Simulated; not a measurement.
**TaWC2: energy along a strain**

TaWC2, R-3m, a = 3.132 Å, c = 15.301 Å. The structure is a Materials Project entry; whether it is the stable form wasn't checked. The program: PBE, PAW, 420 eV, Γ-centred 18×18×18 mesh on 4 atoms, Gaussian smearing 0.15 eV; no spin polarisation. Cell vectors (Å): 1.566 0.904 5.100; -1.566 0.904 5.100; 0.000 -1.808 5.100. The cell is strained by x per cent times the pattern (0 1 0 0 0 0) in the order xx yy zz yz xz xy (engineering shears), with fractional coordinates held. y is the free energy over the start, V0 = 10.831 Å³/atom.

```tsv
x (%)	y (meV/atom)
-4.00	?
-2.00	8.47
0.00	0.00
1.00	1.95
3.00	16.80
4.00	29.18
```

Q: Fit y = c2 x² + c3 x³ to the other rows, get the stiffness along the pattern, and predict the missing energy.

A: Least squares on the rows shown. y = 2.0164 x² − 0.048450 x³. The clamped-ion stiffness p·C·p = 2 × 20.16 eV × 160.2 / 10.831 Å³ = 596 GPa, which is C22 in these axes. At x = -4.00 the fit asked for gives 35.36 meV/atom. The run gave 35.57 meV/atom, so the fit is 0.21 meV/atom too low, 0.59 % of the span of the series, against an rms of 0.02 meV/atom on the fitted rows. The row lies outside the fitted range. With a term in x⁴ added, a fit to the same known rows predicts 35.76 meV/atom, which misses by about as much or more on the other side: the known rows don't fix the higher terms.

Spin–orbit coupling is left out, which can shift energies with elements as heavy as these.

Cost: 6 runs of about 6.6 core-minutes in all, on Arm Neoverse V1 (shared hosts).